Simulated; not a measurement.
Runs of the program on Bi2Te2Se. It takes space group R-3m (No. 166, trigonal). Conventional cell: a = 4.322 Å, b = 4.322 Å, c = 31.757 Å, α = 90.00°, β = 90.00°, γ = 120.00°. Bi (site symmetry 3m) is surrounded by 3 Te at 3.05 Å and 3 Se at 3.11 Å. Around Te (site symmetry 3m) lie 3 Bi at 3.05 Å. Around Se (site symmetry -3m) lie 6 Bi at 3.11 Å. The cell is a database's computed one.

| task | level | cutoff (eV) | basis error allowed | gap on the mesh (eV) | pressure (GPa) | V0 of scaled cells (Å³/atom) | B0 (GPa) | largest force (eV/Å) |
| --- | --- | --- | --- | --- | --- | --- | --- | --- |
| band structure | LDA | 191 | 0.002 eV/atom | 0.37 | (a) | - | - | 0.13 |
| equation of state | LDA | - | 0.002 eV/atom | - | - | 32.49 | 56 | - |
| band structure | BLYP | 190 | 0.002 eV/atom | 0.52 | 4.0 | - | - | (b) |
| band structure | r2SCAN | 190 | 0.002 eV/atom | (c) | 0.1 | - | - | 0.06 |
| equation of state | PBEsol | - | 0.001 eV/atom | - | - | 33.26 | 53 | - |
| equation of state | PBEsol | - | 0.002 eV/atom | - | - | 33.26 | 53 | - |
| single point | PBEsol | 207 | 0.001 eV/atom | 0.41 | -1.4 | - | - | 0.05 |
| phonons | PBEsol | 207 | 0.002 eV/atom | 0.41 | - | - | - | 0.05 |

Alike in all rows: potentials or basis all-electron LAPW, scalar-relativistic; no spin polarisation; cell as given; k mesh 7 × 7 × 7; smearing fermi-dirac 0.05 eV.

Question: Fill in the values left out.

Answer: (a) -2.6; (b) 0.35; (c) 0.73.

Caveats: spin-orbit coupling is left out, which as a rule narrows the gap of such compounds by several tenths of an eV (some runs); the cell was scaled at fixed shape and fractional positions, which overstates the stiffness of a crystal with free parameters, most of all of layers and chains (some runs); spin-orbit coupling is left out, which moves the levels of the heavy elements (some runs); an odd mesh through Γ misses points on the zone boundary, where band edges often lie (some runs).

A k mesh can miss the band edges, and the runs leave out spin-orbit coupling on Bi, Se, Te.

Not every run made on this cell is shown here.

Wall times: BLYP band structure (5 atoms), 12 s; LDA band structure (5 atoms), 20 s; r2SCAN band structure (5 atoms), 32 s; PBEsol single point (5 atoms), 50 s; LDA equation of state (5 atoms), 3.1 min; PBEsol equation of state (2 runs, 5 atoms), 3 to 4.2 min each; PBEsol phonon run, 14 min. They ran on 4 threads of various AMD EPYC, Arm Neoverse and Intel Xeon processors. Launch command of the longest: `dft run input.yaml --threads 4 --pin off --max-ram 12288MiB --backend cpu --events-out ev --progress --plain --runs-dir out`. This isn't a like-for-like benchmark. The hosts were shared with other jobs. The program was a development build.
